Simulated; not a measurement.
## Levels of theory for Na₆S₂O₈ClF (Fm-3m)

All numbers come from an electronic-structure code. No spin polarisation and no zero-point or thermal motion.

Na₆S₂O₈ClF (Fm-3m) from a database structure, relaxed with r2SCAN. Space group Fm-3m (No. 225), cubic; a = 10.035 Å in the conventional setting, 14.03 Å³ an atom. Na is surrounded by 1 F at 2.23 Å and 4 O at 2.41 Å and 1 Cl at 2.79 Å; S is surrounded by 4 O at 1.48 Å; Cl is surrounded by 6 Na at 2.79 Å; O is surrounded by 1 S at 1.48 Å and 3 Na at 2.41 Å; F is surrounded by 6 Na at 2.23 Å.

```yaml
crystal:
  lattice:
    - [0.00000, 5.01740, 5.01740]
    - [5.01740, 0.00000, 5.01740]
    - [5.01740, 5.01740, 0.00000]
  atoms:
    - { symbol: Na, position: [0.77813, 0.22187, 0.22187] }
    - { symbol: Na, position: [0.22187, 0.77813, 0.22187] }
    - { symbol: Na, position: [0.22187, 0.22187, 0.77813] }
    - { symbol: Na, position: [0.22187, 0.77813, 0.77813] }
    - { symbol: Na, position: [0.77813, 0.77813, 0.22187] }
    - { symbol: Na, position: [0.77813, 0.22187, 0.77813] }
    - { symbol: S, position: [0.75000, 0.75000, 0.75000] }
    - { symbol: S, position: [0.25000, 0.25000, 0.25000] }
    - { symbol: Cl, position: [0.50000, 0.50000, 0.50000] }
    - { symbol: O, position: [0.16466, 0.50601, 0.16466] }
    - { symbol: O, position: [0.83534, 0.83534, 0.49399] }
    - { symbol: O, position: [0.83534, 0.83534, 0.83534] }
    - { symbol: O, position: [0.49399, 0.83534, 0.83534] }
    - { symbol: O, position: [0.16466, 0.16466, 0.16466] }
    - { symbol: O, position: [0.50601, 0.16466, 0.16466] }
    - { symbol: O, position: [0.16466, 0.16466, 0.50601] }
    - { symbol: O, position: [0.83534, 0.49399, 0.83534] }
    - { symbol: F, position: [0.00000, 0.00000, 0.00000] }
```

Relaxed lattice by functional, symmetry kept:
```tsv
functional	k mesh	a (Å)	volume (Å³/atom)
PBE	4×4×4	10.211	14.79
r2SCAN	4×4×4	10.035	14.03
```

Band edges at fixed r2SCAN geometry:
```json
{"level": "r2SCAN", "k mesh": "4×4×4", "gap (eV)": "5.62", "kind": "indirect", "edges": "X → Γ", "least direct gap (eV)": "5.63"}
{"level": "HSE06", "k mesh": "4×4×4", "gap (eV)": "6.72", "kind": "indirect", "edges": "X → Γ", "least direct gap (eV)": "6.73"}
{"level": "PBE0", "k mesh": "4×4×4", "gap (eV)": "7.49", "kind": "indirect", "edges": "X → Γ", "least direct gap (eV)": "7.49"}
```
Wave cutoffs: 420 eV, 500 eV (r2SCAN). PBE's own run along the path (5.00 eV) came before the search for the edges and missed one, so it isn't listed.

The HSE06 gap is indirect, 6.72 eV (X to Γ), below the direct gap of 6.73 eV at Γ. Least and direct gap differ so little that the kind isn't settled.

Direct and least gap lie within 0.04 eV at some levels, so the kind of gap isn't settled.

r2SCAN (ground state on 4×4×4): ε∞: 2.14 in all directions. Born charges, averaged over directions: Na +1.10, S +3.16, Cl -0.95, O -1.36, F -1.13 e. The program notes that the ground state's band table doesn't vouch for all the bands that the response reads.

Run times: 7 timed runs behind this (inputs of 18 atoms) took 11 to 99 s of wall time each (median 27 s), on one NVIDIA H100 GPU, with 4 threads of AMD EPYC 7R13 (Zen 3). Among them: PBE band structure, 11 s; r2SCAN single point, 12 s; r2SCAN relaxation, 25 s; PBE relaxation, 27 s; PBE0 single point, 90 s; HSE06 single point, 99 s. This isn't a like-for-like benchmark. The hosts were shared with other jobs. The program was a development build.
